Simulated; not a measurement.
The system is TaS2.

```
Ta S
1.0
     1.67991    0.96990   12.46710
    -1.67991    0.96990   12.46710
     0.00000   -1.93980   12.46710
Ta S
2 4
Direct
  0.91711 0.91711 0.91711
  0.08311 0.08311 0.08311
  0.62501 0.62501 0.62501
  0.79054 0.79054 0.79054
  0.54251 0.54251 0.54251
  0.37573 0.37573 0.37573
```

Measurements of this composition are mostly on another form, of space group No. 194.

```yaml
Program: an electronic-structure code
Task: single point
Functional: PBE
Potentials_or_basis: built-in PAW
Cutoff: "420 eV (not typed: the program's choice for these potentials)"
k_mesh: 9 × 9 × 9
Occupations: fermi-dirac, width 0.05 eV
Spin: no spin polarisation
```

On this cell: pressure 1.3 GPa; largest force 0.245 eV/Å; band gap on the k mesh none (metal or under the smearing width).

The same run follows on a disturbed copy (atoms moved at random, drawn with an rms of 0.05 Å):

```
Ta S
1.0
     1.67991    0.96990   12.46710
    -1.67991    0.96990   12.46710
     0.00000   -1.93980   12.46710
Ta S
2 4
Direct
  0.92717 0.89966 0.92236
  0.07943 0.09753 0.07369
  0.62240 0.63008 0.62460
  0.77985 0.79365 0.79480
  0.51829 0.54175 0.56637
  0.36605 0.37441 0.38745
```

Question: What does the disturbed cell give?

Answer: The energy (extrapolated to zero smearing) moves by +19.1 meV/atom; pressure 1.9 GPa; largest force 1.345 eV/Å; band gap on the k mesh none (metal or under the smearing width).

Forces on the atoms (eV/Å):
```
Ta  -1.059 -0.251  0.790
Ta   0.093 -0.475 -0.778
S    0.375 -0.102 -0.498
S   -0.024  0.179  1.077
S    0.683  0.354 -0.305
S   -0.068  0.295 -0.287
```

Stress tensor (GPa, compression positive):
```
 1.44  0.52 -0.49
 0.52  1.25 -1.15
-0.49 -1.15  3.06
```

Of two timed runs behind this (PBE single point; inputs of 6 atoms), the shorter took 12 s of wall time and the longer 47 s, on 2 threads of Intel Xeon Platinum 8259CL (Skylake/Cascade Lake). Launch command: `dft run input.yaml --threads 2 --pin off --max-ram 5120MiB --backend cpu --events-out ev --progress --plain --runs-dir out`. The hosts were shared with other jobs. The program was a development build.
